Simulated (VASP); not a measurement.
## Results of a VASP single-point calculation on TlBr (strained database structure)

POSCAR

```
Tl Br
 1.0000000000000000
     0.0000000000000000    3.3016900214999998    3.3016900214999998
     3.1785369836999999    0.0000000000000000    3.3016900214999998
     3.1785369836999999    3.3016900214999998    0.0000000000000000
 Tl  Br
   1   1
Cartesian
  0.0000000000000000  0.0000000000000000  0.0000000000000000
  3.1785369836999995  3.3016900215000002  3.3016900215000007
```

The gap between bands v and c is 2.20 eV and the least direct gap is 2.20 eV.

Band v is the last that the valence electrons fill when counted band by band, and c is the next. Levels in eV from the top of v:

| point | v−1 | v | c | c+1 |
| --- | --- | --- | --- | --- |
| Γ | -2.08 | -2.08 | 6.53 | 6.53 |
| X | -2.82 | -2.59 | 5.48 | 5.89 |
| K | -2.41 | -1.58 | 4.38 | 5.27 |
| L | -1.91 | 0.00 | 2.20 | 4.26 |
| W | -3.12 | -0.88 | 4.26 | 5.16 |

Q: Which of these levels of theory gave these results?
A. HSE06
B. PBE
C. PBEsol
D. PBE with spin–orbit coupling
E. r²SCAN
F. LDA
G. PBE0

A: E.

The INCAR was:

```
LCHARG = .FALSE.
IBRION = -1
ALGO = Normal
METAGGA = R2SCAN
SIGMA = 0.01
NBANDS = 17
ISIF = 2
ENCUT = 520
ISMEAR = 0
EDIFF = 1E-7
LASPH = .TRUE.
NELM = 120
LREAL = .FALSE.
LWAVE = .FALSE.
NSW = 0
PREC = Accurate
```

Run time: the r2SCAN single point behind this (2 atoms in its input) took 91 s (wall time) on one MPI rank of Intel Xeon Platinum 8488C. Command: `mpirun -np 1 vasp_std`. The host was shared with other jobs, which can slow a run.
